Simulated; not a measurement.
AgI: what each run costs

Cell: 4 atoms, space group P4/nmm, a = 4.471 Å, b = 4.471 Å, c = 6.645 Å, α = 90.00°, β = 90.00°, γ = 90.00°.

All runs are DFT with the program on 1 thread of Arm Neoverse V1 (aarch64; 8 cores open to the job, memory cap 3.0 GiB, no GPU), a shared host.

Question: Rank the runs by wall time, shortest first.
A. dielectric tensor by linear response, PBE, 420 eV, 6×6×4 k-points, fixed occupations
B. core holes on 2 sites, PBE, 420 eV, 2×2×3 k-points, fixed occupations, 16 atoms
C. single point, PBE, 420 eV, 6×6×4 k-points, smearing 0.02 eV

Answer: C (15 s, 0.49 GiB), A (3.1 min, 1.2 GiB), B (5.7 min, 1.5 GiB).
